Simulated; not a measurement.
This script for a scan of one input key of AgPt, space group P-6m2 with the Python package of the program (0.2.0) holds a mistake.

`run_edit.py`:
```python
'''Keys set on an Input object, for AgPt.'''

import dft as az

structure = (
    az.Lattice.from_parameters(5.259124, 5.259124, 9.061313, alpha=90, beta=90, gamma=120)
    .space_group(187)
    .atom('Ag', (0.0, 0.0, 0.5))
    .atom('Pt', (2 / 3, 1 / 3, 0.0))
)

model = structure.calculation()
model = model.kpoints(length=26)
model = model.occupations(az.OccupationsMethod.GAUSSIAN, width=0.1)
model = model.basis(19 * az.Ha)
model = model.functional('pbesol', dispersion='D4')
model = model.scf(max_iterations=100)
model = model.band_table()
typed = model.input()
rows = []
for value in [4, 6, 9]:
    edited = typed.set(az.key.basis.ecutrho_ratio, value)
    rep = az.Session.from_dict(edited).plan().execute().report
    rows.append((value, rep['free_energy_ev'], rep['n_iterations'], len(rep['eigenvalues_ev'][0]) if 'eigenvalues_ev' in rep else 0))
for row in rows:
    print('; '.join(f'{name} = {round(v, 4) if isinstance(v, float) else v}' for name, v in zip(['density ratio', 'F eV', 'iterations', 'bands listed'], row)))
print(edited.to_yaml())
```

```console
$ python run_edit.py
density ratio = 4; F eV = -19896.9226; iterations = 14; bands listed = 23
density ratio = 6; F eV = -19896.9226; iterations = 14; bands listed = 23
density ratio = 9; F eV = -19896.9226; iterations = 13; bands listed = 23
crystal:
  lattice:
    a: 5.259124
    b: 5.259124
    c: 9.061313
    alpha: 90.0
    beta: 90.0
    gamma: 120.0
  space_group: 187
  atoms:
    - { symbol: Ag, position: [0.0, 0.0, 0.5] }
    - { symbol: Pt, position: [0.6666666666666666, 0.3333333333333333, 0.0] }
basis:
  ecutwfc: 517.016338673772
  ecutrho_ratio: 9
kpoints:
  mp_grid:
    grid: [6, 6, 3]
hamiltonian:
  xc: pbesol
  dispersion: d4
scf:
  max_iter: 100
  occupations:
    method: gaussian
    width: 0.1
output:
  eigenvalues: true
```

The script ran to its end, but the result can't be trusted. Why?

The fault: lengths in bohr are read as angstrom. The change:

```diff
--- before
+++ after
@@ -5,3 +5,3 @@
 structure = (
-    az.Lattice.from_parameters(5.259124, 5.259124, 9.061313, alpha=90, beta=90, gamma=120)
+    az.Lattice.from_parameters(2.783047, 2.783047, 4.795107, alpha=90, beta=90, gamma=120)
     .space_group(187)
```

With that change:

```console
$ python run_edit.py
density ratio = 4; F eV = -19906.9034; iterations = 7; bands listed = 23
density ratio = 6; F eV = -19906.9034; iterations = 7; bands listed = 23
density ratio = 9; F eV = -19906.9034; iterations = 7; bands listed = 23
crystal:
  lattice:
    a: 2.783047
    b: 2.783047
    c: 4.795107
    alpha: 90.0
    beta: 90.0
    gamma: 120.0
  space_group: 187
  atoms:
    - { symbol: Ag, position: [0.0, 0.0, 0.5] }
    - { symbol: Pt, position: [0.6666666666666666, 0.3333333333333333, 0.0] }
basis:
  ecutwfc: 517.016338673772
  ecutrho_ratio: 9
kpoints:
  mp_grid:
    grid: [11, 11, 5]
hamiltonian:
  xc: pbesol
  dispersion: d4
scf:
  max_iter: 100
  occupations:
    method: gaussian
    width: 0.1
output:
  eigenvalues: true
```

Notes:
- Absolute energies stand on the zero of these potentials, so only differences at equal settings mean something. A total without «per atom» is that of the cell as typed.
- Dispersion corrections can be off by several per cent in the lattices of metals, and by several GPa in the pressure at a fixed cell.
- The mesh is modest for a metal, so energies can be off by several to tens of meV an atom and pressures by half a GPa or more; differences at equal mesh fare better.
- Spin-orbit coupling, which matters for elements this heavy, is left out.
- The structure comes from a database of computed cells and needn't be a stable or known phase.
- Finished in 20 s on 1 thread of Arm Neoverse N1 (shared host), peak memory 0.42 GiB.
